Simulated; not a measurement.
input.yaml

```yaml
crystal:
  lattice:
    - [0.0, 2.5422164298, 2.5422164298]
    - [2.5422164298, 0.0, 2.5422164298]
    - [2.5422164298, 2.5422164298, 0.0]
  atoms:
    - { symbol: Th, position: [0.0, 0.0, 0.0] }
hamiltonian:
  xc: b3lyp
  pseudopotentials:
    kind: paw
    paw:
      Th: "pseudopotentials/Th.paw"
basis:
  ecutwfc: 420
  fft_grid_basis: typed
kpoints:
  mp_grid: { grid: [6, 6, 6], shift: [0, 0, 0] }
magnetization:
  spin_polarized: false
scf:
  occupations: { method: fermi_dirac, width: 0.1 }
```

Terminal output

```
Engine: dft, x86_64-unknown-linux-gnu
Pseudopotentials: kind: paw
Pseudopotential: Th, paw, valence charge 12, recommended cutoff 420 eV (normal) 
Functional definition: B3LYP
  parameter a0 = 0.2
  parameter ax = 0.72
  parameter ac = 0.81
  exchange = (1 - a0 - ax)*slater_x + ax*b88_x + a0*exact_x
  correlation = (1 - ac)*vwn_rpa_c + ac*lyp_c
Crystal: 1 atoms, lattice volume = 32.860 Å³
Basis set: ecut = 420 eV, 645 PW (Γ), exchange–correlation on 50×50×50 points (8 copies of the dense FFT grid, shifted against one another)
Bands: 10, of which v1, the nominal top of the filled ones, is band 6 counted from 1 (5 counted from 0)
Symmetry: 48 space group operations
Space group: Fm-3m (ITA 225), of the structure as read, at distance tolerance 3.2e-5 Å
k-points: 16 of 216
Non-local potential: Th, projectors of the file, l = 0: 3, l = 1: 2, l = 2: 2, l = 3: 3
PAW form: soft (Blöchl's): semilocal exchange-correlation on the pseudo side does not see the compensation charge
PAW frozen core: Th, regenerated for the run's functional, and the local potential with it (the file was generated under x = pbe(κ = 0.804, μ = 0.2195149727645171), c = pbe(β = 0.06672455060314922))
PAW one-centre angular grid: Th, 590 points (default); XC on 64 Gauss nodes
Initial density: superposition of atomic densities (neutral atoms: chi_scale 0, normalization atom), corrected by the library's trained network
Initial wavefunctions: pseudopotential atomic-orbital guess
Functional: x = 0.1 slater + 0.9 b88, c = 0.19 vwn_rpa + 0.81 lyp, warm-up for x = 0.08 slater + 0.72 b88 + 0.2 exact, c = 0.19 vwn_rpa + 0.81 lyp
SCF iter   1: F=—  HF=-13247.721661 eV  |F-HF|=—  |Δ(HF+E_count)|=         —  Δρ=7.55e-3  dr2=2.19e-2  ethr=1.77e-3  ⟨swp⟩=5.4  Hψ=780  notcnv=0
iter 2 solved again at ethr=7.95e-6 eV; its pass at ethr=1.82e-4 eV (dr2=9.54e-4 eV) is discarded
SCF iter   2: F=—  HF=-13247.718412 eV  |F-HF|=—  |Δ(HF+E_count)|=   3.25e-3  Δρ=2.54e-3  dr2=9.10e-4  ethr=7.95e-6  ⟨swp⟩=5.3  Hψ=917  notcnv=0
SCF iter   3: F=—  HF=-13247.719246 eV  |F-HF|=—  |Δ(HF+E_count)|=   8.34e-4  Δρ=1.13e-3  dr2=1.61e-4  ethr=7.59e-6  ⟨swp⟩=2.8  Hψ=279  notcnv=0
SCF iter   4: F=—  HF=-13247.719516 eV  |F-HF|=—  |Δ(HF+E_count)|=   2.70e-4  Δρ=9.92e-5  dr2=1.41e-6  ethr=1.34e-6  ⟨swp⟩=3.4  Hψ=336  notcnv=0
SCF iter   5: F=—  HF=-13247.719525 eV  |F-HF|=—  |Δ(HF+E_count)|=   8.03e-6  Δρ=1.91e-5  dr2=8.01e-8  ethr=1.18e-8  ⟨swp⟩=6.9  Hψ=539  notcnv=0
SCF iter   6: F=—  HF=-13247.719525 eV  |F-HF|=—  |Δ(HF+E_count)|=   3.42e-8  Δρ=2.76e-6  dr2=1.09e-9  ethr=6.68e-10  ⟨swp⟩=4.8  Hψ=387  notcnv=0
SCF iter   7: F=-13247.719525 eV  HF=-13247.719525 eV  |F-HF|=1.82e-11  |Δ(HF+E_count)|=   4.16e-9  Δρ=6.43e-7  dr2=4.28e-11  ethr=9.10e-12  ⟨swp⟩=7.1  Hψ=544  notcnv=0
SCF 1 converged in 7 iterations: F = -13247.719525 eV  dr2 = 4.28e-11
Initial density: handed on by an earlier stage of this run
Initial wavefunctions: those handed on with the density
Functional: x = 0.08 slater + 0.72 b88 + 0.2 exact, c = 0.19 vwn_rpa + 0.81 lyp
Frozen-core exchange: fock
iter 1 solved again at ethr=1.19e-4 eV; its pass at ethr=1.00e-1 eV (dr2=1.42e-2 eV) is discarded
SCF iter   1: F=—  HF=-13246.785336 eV  |F-HF|=—  |Δ(HF+E_count)|=         —  Δρ=8.53e-3  dr2=3.70e-2  ethr=1.19e-4  ⟨swp⟩=6.8  Hψ=956  notcnv=0
eigensolver tolerance schedule calibrated: the retry pair's looser diagonalisation under-reported the residual by θ = 0.60 (0.20/decade); ethr = c·dr2/N_el runs at the constant in force after the calibration composes with the one it found (an armed cap, an earlier calibration), c = 2.4e-2
SCF iter   2: F=—  HF=-13246.782234 eV  |F-HF|=—  |Δ(HF+E_count)|=   3.10e-3  Δρ=3.22e-3  dr2=3.76e-3  ethr=7.07e-5  ⟨swp⟩=4.7  Hψ=528  notcnv=0
SCF iter   3: F=—  HF=-13246.781640 eV  |F-HF|=—  |Δ(HF+E_count)|=   5.94e-4  Δρ=9.82e-4  dr2=2.39e-4  ethr=7.42e-6  ⟨swp⟩=4.3  Hψ=538  notcnv=0
SCF iter   4: F=—  HF=-13246.781527 eV  |F-HF|=—  |Δ(HF+E_count)|=   1.13e-4  Δρ=2.36e-4  dr2=1.83e-5  ethr=4.64e-7  ⟨swp⟩=4.5  Hψ=477  notcnv=0  defer=1
SCF iter   5: F=-13246.781521 eV  HF=-13246.781522 eV  |F-HF|=6.83e-7  |Δ(HF+E_count)|=   4.63e-6  Δρ=5.43e-5  dr2=1.03e-6  ethr=3.64e-8  ⟨swp⟩=5.4  Hψ=557  notcnv=0  defer=1
SCF 2 stopped early in 5 iterations: F = -13246.781521 eV  dr2 = 1.03e-6
hybrid outer 1: dexx = +1.689e-2 eV, tail = 1.77e-5 eV
Frozen-core exchange: fock
SCF iter   1: F=—  HF=-13246.781739 eV  |F-HF|=—  |Δ(HF+E_count)|=         —  Δρ=3.99e-5  dr2=4.67e-7  ethr=7.37e-7  ⟨swp⟩=7.0  Hψ=531  notcnv=0
SCF iter   2: F=-13246.781739 eV  HF=-13246.781739 eV  |F-HF|=3.55e-8  |Δ(HF+E_count)|=   4.77e-7  Δρ=2.23e-5  dr2=8.32e-8  ethr=3.76e-9  ⟨swp⟩=5.3  Hψ=453  notcnv=0  defer=2
SCF 3 converged in 2 iterations: F = -13246.781739 eV  dr2 = 8.32e-8
hybrid outer 2: dexx = +3.859e-7 eV, tail = 1.99e-7 eV, Δε = 4.74e-3 eV (about 6.50e-4 eV left of the loop's levels)
hybrid SCF converged: 2 outer / 7 inner (+7 warm-up), last move |dexx| = 3.86e-7 eV, tail = 1.99e-7 eV
Stability not checked: this state was not tested for a lower state beside it, because the functional holds exact exchange (a hybrid, or Hartree-Fock), whose exchange loop this test does not read (fock_operator; see scf.lower_state_search)
Free energy (F): -13246.781739 eV
Frozen-core exchange: fock
Harris-Foulkes:  -13246.781740 eV  (|F-HF|=3.55e-8)
Internal energy: -13246.769231 eV  (E = F + TS)
E sigma→0 (E₀):  -13246.775485 eV
Entropy (-TS):   -0.012509 eV (-12.509 meV/atom)
Fermi energy:    15.678169 eV
--- Per-component energies (eV) ---
  E_band       = -17.851784
  E_kinetic    = 224.447638
  E_local      = -323.526446  (includes V_loc(G=0)·N_el)
  E_nonlocal   = 156.872092
  E_hartree    = 79.812635
  E_xc         = -315.837912
  E_vxc        = -142.622293  (∫ρ·V_xc dr)
  E_exx        = -21.549454  (= α·E_x^exact, valence–valence)
  E_paw        = -12111.979813  (= ΣΔE_a)
  E_vpaw       = -49.550911  (= ΣTr[D̂ρ^β])
  E_aug_tail   = -0.000001  (compensation charges beyond the density's cutoff)
  E_ewald      = -934.906232
  E_core_change = -0.101738  (= ΣΔE_core)
  E_smearing   = -0.012509  (= −TS)
  E_closure    = 0.000000  (closes the sum)
  Σ components = -13246.781739   (vs F -13246.781739, Δ=1.82e-12)
--- Band table (eV; the first three rows and the last of 16) ---
  k-point 0: bands = ["-26.6324", "-2.3828", "-2.3828", "-2.3828", "10.1343", "16.8343", "17.4198", "17.4198"]
  k-point 1: bands = ["-26.5743", "-3.0914", "-2.4604", "-2.4604", "11.2964", "15.3900", "17.5851", "17.5851"]
  k-point 2: bands = ["-26.4573", "-4.2799", "-2.6146", "-2.6146", "12.2408", "17.0085", "17.3507", "17.3507"]
  k-point 15: bands = ["-26.3191", "-4.3147", "-3.6289", "-3.2972", "13.1915", "14.1491", "17.5773", "17.8102"]
  guard bands above this table: 2 of the run's 10 bands. The solve was not asked for them (output.publish_guard_bands: true or output.eigenvalues: true publishes all)
```

The run behind this took 4.4 s (wall time) on 4 threads (processor not recorded). The program was a development build.
